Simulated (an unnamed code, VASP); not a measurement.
**One calculation of Li2S, two programs**

```
CELL_PARAMETERS angstrom
0.00000 2.85268 2.85268
2.85268 0.00000 2.85268
2.85268 2.85268 0.00000
ATOMIC_POSITIONS crystal
Li 0.75000 0.75000 0.75000
Li 0.25000 0.25000 0.25000
S 0.00000 0.00000 0.00000
```

The cell comes from a database or a generator and needn't be the stable form of this composition.

Alike in both runs: functional PBE; k mesh 8 × 8 × 8; occupations gaussian, width 0.02 eV; no spin polarisation.

The unnamed code relaxed the structure, and its values are those at the end. VASP's run is a single point on that final structure, the one shown.

```csv
,VASP,unnamed code
version,VASP 6.6.1,unnamed code
potentials or method,"VASP PAW PBE potentials, release 64 (Li_sv, S)","scalar-relativistic, plane waves, PAW"
plane-wave cutoff (eV),520,420
valence electrons in the cell,12,12
```

The unnamed code gave:

```
gap on the k mesh at the Fermi level (eV) : 3.39
least direct gap on the mesh (eV)         : 4.25
```

Problem. Estimate VASP's values.

Solution. gap on the k mesh at the Fermi level (eV): 3.39; least direct gap on the mesh (eV): 4.26.

 Expect the measured gap to be larger: semilocal functionals such as PBE lack the derivative discontinuity. A k mesh can miss the band edges.

How long it took:

|  | unnamed code | VASP |
| --- | --- | --- |
| wall time | 3.5 s | not given |
| run on | 4 threads | 1 core |
| processor | Intel Xeon at 2.7 GHz | Intel Xeon Platinum 8488C (Sapphire Rapids) |
| launch command | `dft run input.yaml --threads 4 --pin off --max-ram 6144MiB --backend cpu --events-out ev --progress --plain --runs-dir out` | `mpirun -np 1 vasp_std > vasp.out` |

Each run was timed once on a host shared with other jobs, which can slow it. The unnamed code's time covers its whole relaxation, of 4 steps. The unnamed code was a development build. These times show the scale of the cost.
